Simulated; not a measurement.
# Settings and field gradients in KPH2O4

Cell: a refined structure from the COD, atoms as given.

Space group Fdd2 (No. 43); a = 10.4400, b = 10.5300, c = 6.9000 Å.

```
site  Wyckoff  site symmetry       x       y       z
   K       8a            ..2  0.5000  0.5000  0.5120
   H      16b              1  0.4625  0.8120  0.6335
   P       8a            ..2  0.0000  0.0000  0.0000
  O9      16b              1  0.5345  0.3840  0.1310
 O13      16b              1  0.6160  0.0345  0.3765
```

One atom of each set is listed; the run and its k-mesh use a cell of 16 atoms with edges of 6.29, 6.26, 7.41 Å.

Reference run. Level of theory: DFT, PBE, plane waves and PAW, scalar-relativistic, 420 eV cutoff, Γ-centred 5×5×5 k-points, Fermi–Dirac smearing 0.02 eV.

It gives V_zz (10²¹ V/m²) O9 10.34 (η 0.68), P -2.55 (η 0.49), H 1.35 (η 0.13), among others. Each of these runs changes the input as listed (caps on SCF iterations aside):

A. hamiltonian.xc: pbe → lda
B. scf.occupations.width: 0.02 → 0.1

Problem. Which of these changes matter for the gradients?

Solution. 

```
run   O9 V_zz (η)    P V_zz (η)   H V_zz (η)  largest change of a gradient tensor, all atoms       note
  A   9.90 (0.65)  -2.49 (0.49)  1.46 (0.12)                                            0.55  converged
  B  10.34 (0.68)  -2.55 (0.49)  1.35 (0.13)                                            0.00  converged
```

Run A moves them most, on O9 (V_zz from 10.34 to 9.90); against its own size the tensor moves most on K among sites above 0.3 (by 0.13, V_zz from -1.05 to -0.92).

On the reference run: At this cell the principal stresses reach 5 GPa in size with PBE, which can matter for small gradients. The largest force is 1.4 eV/Å, so the atoms aren't at the calculated equilibrium and relaxing them would move these values.

Cost: 3 timed runs behind this (inputs of 16 atoms) took 33 to 37 s of wall time each, on one thread of Arm Neoverse V2. Launch command: `dft run input.yaml --threads 1 --pin off --max-ram 3072MiB --backend cpu --events-out ev --progress --plain --runs-dir out`. The hosts were shared, and the program was a development build.
